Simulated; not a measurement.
Calculated gradients around a point defect for Cu2O with sulfur replacing O

Defect: sulfur replacing O, neutral cell, 48 atoms; a supercell of Cu2O (cuprite type, Pn-3m) built from an entry of the Crystallography Open Database (COD), with the ions relaxed around the defect (PBE).

Space group P-43m (No. 215); a = 8.5200 Å.

| site | Wyckoff | site symmetry | x | y | z |
| --- | --- | --- | --- | --- | --- |
| Cu1 | 4e | .3m | 0.1404 | 0.1404 | 0.1404 |
| Cu2 | 12i | ..m | 0.1252 | 0.1252 | 0.6243 |
| Cu4 | 12i | ..m | 0.1290 | 0.6197 | 0.6197 |
| Cu8 | 4e | .3m | 0.6253 | 0.6253 | 0.6253 |
| S | 1a | -43m | 0.0000 | 0.0000 | 0.0000 |
| O34 | 3d | -42.m | 0.0000 | 0.0000 | 0.5000 |
| O36 | 3c | -42.m | 0.0000 | 0.5000 | 0.5000 |
| O40 | 1b | -43m | 0.5000 | 0.5000 | 0.5000 |
| O41 | 4e | .3m | 0.2643 | 0.2643 | 0.2643 |
| O42 | 4e | .3m | 0.2495 | 0.2495 | 0.7505 |

One atom of each set is listed.

The numbers come from a DFT calculation (PBE, plane waves and PAW, scalar-relativistic, 420 eV cutoff, Γ-centred 2×2×2 k-points, Fermi–Dirac smearing 0.01 eV).

V_zz is the principal component of the electric field gradient with the largest magnitude, η = (V_xx − V_yy)/V_zz and C_Q = eQV_zz/h.

Moments used: Q(33S) = -69.40 mb; Q(63Cu) = -220.0 mb; Q(17O) = -25.58 mb.

The last gradient column comes from a run on the pure host: its own cell of 6 atoms at the same lattice, PBE, 8×8×8 k-points, ions relaxed with PBE. Small differences can come from the two k-meshes. Its pressure is 3 GPa.

Task: List the sites by distance from the defect with their parameters.

Result: The run is not spin-polarised.

```tsv
site	atoms alike	distance (Å)	V_zz (10²¹ V/m²)	η	C_Q (MHz)	V_zz (η) in the pure host
S	1	0.00	0.00	–	0	O 0.00
Cu1	4	2.07	-7.71	0.00	41.0	-5.30 (0.00)
Cu2	12	3.54	-5.76	0.12	30.7	-5.30 (0.00)
O42	4	3.68	-0.28	0.00	0.171	0.00
O41	4	3.90	-1.45	0.00	0.897	0.00
O34	3	4.26	-0.34	0.00	0.213	0.00
Cu8	4	5.53	-5.62	0.00	29.9	-5.30 (0.00)
O40	1	7.38	0.00	–	0	0.00
```

The nearest sites are listed, then the nearest (where missing) and the farthest of each element: 8 of 10 sites, with |V_zz| up to 6.22 on the others.

Against the pure host, among the host's own atoms, the gradient tensor moves most on Cu1 at 2.07 Å, by 2.41 along its most changed direction (V_zz from -5.30 to -7.71); on O40, the farthest listed (7.38 Å), it moves by 0.00.

The impurity has 4 Cu at 2.07 Å.

The defect repeats with the cell of 48 atoms, so it feels its images. O34 and O40 lie about as near to a second image as to the first, so V_zz and η there (zeros too) aren't those beside a lone defect. The relaxation keeps the site symmetry -43m of the start, so the impurity can't leave its site; a start off the site could end lower. Semilocal functionals underestimate gradients at Cu(I) with two or three neighbours, in Cu₂O by a fifth to nearly a half. With a gap of 0.7 eV on this mesh, small gradients can still move by 0.1 × 10²¹ V/m² or more as the k-mesh gets denser. The cell keeps the host's lattice, and with the defect in it the PBE pressure is 7 GPa.

Timing: of two timed runs behind this (inputs of 6 to 48 atoms), the shorter took 25 s of wall time and the longer 3.1 min, on 1 to 4 threads of Arm Neoverse N1 or Arm Neoverse V2. Launch command of the longer: `dft run input.yaml --threads 4 --pin off --max-ram 8192MiB --backend cpu --events-out ev --progress --plain --runs-dir out`. The machines were shared with other jobs. The program was a development build.
